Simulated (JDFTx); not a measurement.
AlP under changes of volume

One of the cells (20.246 Å³/atom); the others are scaled copies at fixed shape and fractional positions:

```
P Al
1.0
     0.00000    2.72550    2.72550
     2.72550    0.00000    2.72550
     2.72550    2.72550    0.00000
P Al
1 1
Cartesian
  4.0882 4.0882 4.0882
  0.0000 0.0000 0.0000
```

* Program: JDFTx 1.7.0 (patched build)
* Functional: PBEsol
* Potentials or basis: PseudoDojo-SR-PBEsol-0.4.1-standard with smoothed tails
* Cutoff: 599 eV
* Density cutoff: 4789 eV
* k mesh: 8 × 8 × 8
* Occupations: fermi-dirac, width 0.05 eV
* Spin: no spin polarisation

```tsv
volume (Å³/atom)	energy over the lowest point (meV/atom)	pressure (GPa)	gap on the mesh (eV)
19.031	?	?	?
19.436	14.24	4.9	1.34
19.841	4.60	2.8	1.39
20.246	0.01	0.9	1.43
20.651	0.00	-0.8	1.46
21.056	4.11	-2.4	1.50
21.461	11.96	-3.8	1.53
```

Problem. What does the run at 19.031 Å³/atom give?

Solution. Energy over the lowest point 29.47 meV/atom; pressure 7.2 GPa; gap on the mesh 1.30 eV.

Worked out: A Birch-Murnaghan fit of order 3 (a polynomial in V^(-2/3)) to the other rows has its minimum at 20.45 Å³/atom with B0 = V·E''(V) = 87 GPa and B' = 4.1. It gives 29.48 meV/atom at 19.031 Å³/atom, against the run's 29.47, and -dE/dV = 7.2 GPa, against 7.2. A straight line through the other rows of the gap, of slope 1.89 eV per unit of ln V, extrapolates to 1.31 eV, against the run's 1.30.

Energies are extrapolated to zero smearing.

A mesh can miss the band edges.

Run times: 7 timed runs behind this (PBEsol equation of state; inputs of 2 atoms) needed 17 to 19 s of wall time each (median 18 s), on one thread of Arm Neoverse V1. Launch command: `jdftx -c 1 -i AlP.in -o AlP.out`. The hosts were shared with other jobs, which can slow a run.
